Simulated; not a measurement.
**CaCd₂As₂: do energies and stresses tell the same story?**

Computed with DFT PBE, scalar-relativistic, plane waves, PAW.

Settings: cutoff 420 eV, Γ-centred mesh 12×12×6 on the computed 5-atom cell, Gaussian smearing of 0.01 eV; no spin polarisation.

Relaxed cell: P-3m1, a = 4.446 Å, b = 4.446 Å, c = 7.228 Å, α = 90.00°, β = 90.00°, γ = 120.00°, 5 atoms in the primitive cell. Whether it is the stable form of this composition wasn't checked.

Energies at zero smearing and pressures from the stress tensor, at volumes with shape and atoms relaxed:
```json
{"V (Å³/atom)": "23.264", "E − E(first) (meV/atom)": "0.00", "P (GPa)": "3.48"}
{"V (Å³/atom)": "24.006", "E − E(first) (meV/atom)": "-11.67", "P (GPa)": "1.61"}
{"V (Å³/atom)": "24.749", "E − E(first) (meV/atom)": "-15.32", "P (GPa)": "0.02"}
{"V (Å³/atom)": "25.491", "E − E(first) (meV/atom)": "-12.16", "P (GPa)": "-1.35"}
{"V (Å³/atom)": "26.234", "E − E(first) (meV/atom)": "-3.19", "P (GPa)": "-2.50"}
```

Task: Check P = −dE/dV between neighbouring volumes, and get the bulk modulus from the pressures alone.

Result: With 1 eV/Å³ = 160.2 GPa:
| middle V (Å³/atom) | −ΔE/ΔV (GPa) | mean P (GPa) |
| --- | --- | --- |
| 23.635 | 2.518 | 2.547 |
| 24.377 | 0.789 | 0.813 |
| 25.120 | -0.684 | -0.665 |
| 25.862 | -1.934 | -1.922 |

The two differ by 0.03 GPa at most. The mean of two end pressures misses the average over a step by about ΔV² P″/12, up to 0.03 GPa here; with that taken off 0.01 GPa remains. Around V = 24.749 Å³/atom, the two neighbours give B = −V ΔP/ΔV = 24.749 × 2.96 / 1.485 = 49.3 GPa, against B0 = 48.9 GPa from the Birch–Murnaghan fit of the energies.

Wall time of the runs with 5 atoms in the input, where recorded: PBE fixed-volume relaxation (4 runs), 4.5 to 4.8 min each; PBE single point, 5.7 min; PBE cell relaxation, 7.6 min. They ran on one thread of Intel Xeon at 2.5 GHz (Skylake/Cascade Lake). Launch command: `dft run input.yaml --threads 1 --pin off --max-ram 2560MiB --backend cpu --events-out ev --progress --plain --runs-dir out`. The times give a sense of scale, and aren't a controlled comparison. The hosts were shared with other jobs. The program was a development build.
